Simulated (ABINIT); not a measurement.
Write the native input for ABINIT 10.8.3 (patched build) that does the following.

- Task: equation of state
- Functional: PBE
- Potentials or basis: JTH PAW PBE v2.0
- Cutoff: 517 eV
- k mesh: 9 × 9 × 9
- Occupations: fermi-dirac, width 0.05 eV
- Spin: no spin polarisation
- Fine-grid cutoff: 1034.03 eV

BeSe:

```
Se Be
1.0
     0.00000    2.53500    2.53500
     2.53500    0.00000    2.53500
     2.53500    2.53500    0.00000
Se Be
1 1
Direct
  0.75000 0.75000 0.75000
  0.00000 0.00000 0.00000
```

The input as run:

run.abi

```
# Datasets: one volume each
ndtset 7
getwfk -1
scalecart1 3*0.9795861087
scalecart2 3*0.9864848297
scalecart3 3*0.9932883884
scalecart4 3*1.0000000000
scalecart5 3*1.0066227096
scalecart6 3*1.0131594038
scalecart7 3*1.0196128224

# Pseudopotentials
pp_dirpath "./"
pseudos "Se.GGA_PBE-JTH.xml, Be.GGA_PBE-JTH.xml"

# Structure
acell 6.7747274576 6.7747274576 6.7747274576
rprim
     0.0000000000     0.7071067812     0.7071067812
     0.7071067812     0.0000000000     0.7071067812
     0.7071067812     0.7071067812     0.0000000000
ntypat 2
znucl 34 4
natom 2
typat 1 2
xred
     0.7500000000     0.7500000000     0.7500000000
     0.0000000000     0.0000000000     0.0000000000

# Plane-wave basis
ecut 517.016339 eV
pawecutdg 38.0
pawxcdev 0

# k points
kptopt 1
ngkpt 9 9 9
nshiftk 1
shiftk 0.0 0.0 0.0

# Exchange and correlation
ixc 11

# Bands and occupations
nband 9
occopt 3
tsmear 0.05 eV

# SCF cycle
nstep 100
tolvrs 1.0e-9

# Output
iomode 3
prtwf 1
prtden 0
prteig 0
prtebands 0
enunit 2
```

Potentials or basis: JTH PAW PBE v2.0.

Launch:

```sh
$ abinit run.abi > log 2>&1
```

It gave:

- Equilibrium volume: 17.36 Å³/atom (rough: see the caveat)
- Bulk modulus: 76 GPa (rough)

Caveat: pressures at fixed basis lie under the slope of the energies; the minimum lies near or beyond the end of the volumes run.

Run time: 44 s on 1 thread of Intel(R) Xeon(R) 6975P-C (Granite Rapids), with other jobs on the host, peak memory 0.12 GiB.
